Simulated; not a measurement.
NaGdSe2:

```xyz
4
Lattice="2.0854 1.2040 6.9123 -2.0854 1.2040 6.9123 0.0000 -2.4080 6.9123" Properties=species:S:1:pos:R:3 pbc="T T T"
Gd    0.0000    0.0000    0.0000
Se    0.0000    0.0000    5.2976
Se    0.0000    0.0000   15.4394
Na    0.0000    0.0000   10.3685
```

The cell comes from a database or a generator and needn't be the stable form of this composition.

Base run:

```yaml
Program: an electronic-structure code
Functional: HSE06
Potentials_or_basis: built-in PAW
Cutoff: 420 eV
Density_cutoff: 1680 eV
k_mesh: 6 × 6 × 6
Occupations: fermi-dirac, width 0.05 eV
Spin: collinear spin, ferromagnetic start
Starting_moments: "[7.0, 0.0, 0.0, 0.0] μB"
```

Its results: band gap on the k mesh 2.36 eV, indirect (least direct gap 3.36 eV); net moment 7.00 μB per cell; site moments Gd +7.01; Se -0.03; Na -0.00 μB; largest force 0.026 eV/Å.

Task: The run is repeated on the same cell with these changes: functional from HSE06 to PBE0. What comes out?

Result: Band gap on the k mesh 3.03 eV, indirect (least direct gap 4.06 eV); net moment 7.00 μB per cell; site moments Gd +7.01; Se -0.03; Na -0.00 μB; largest force 0.020 eV/Å.

Caveats: the magnetic or orbital state may not be the lowest; spin-orbit coupling is left out, which moves the levels of the heavy elements; a cell with one magnetic atom can't hold antiferromagnetic order, which such compounds often take; the PAW data sets come from PBE, with cores solved anew for the run's functional, which leaves a small shift of forces and pressure.

Not every run made on this cell is shown here.

Wall time of the runs with 4 atoms in the input: HSE06 band structure, 7.1 min; PBE0 band structure, 7.5 min. They ran on one NVIDIA H100 GPU, with 2 threads of AMD EPYC 7R13 (Zen 3). The times give a sense of scale, and aren't a controlled comparison. The hosts were shared with other jobs. The program was a development build.
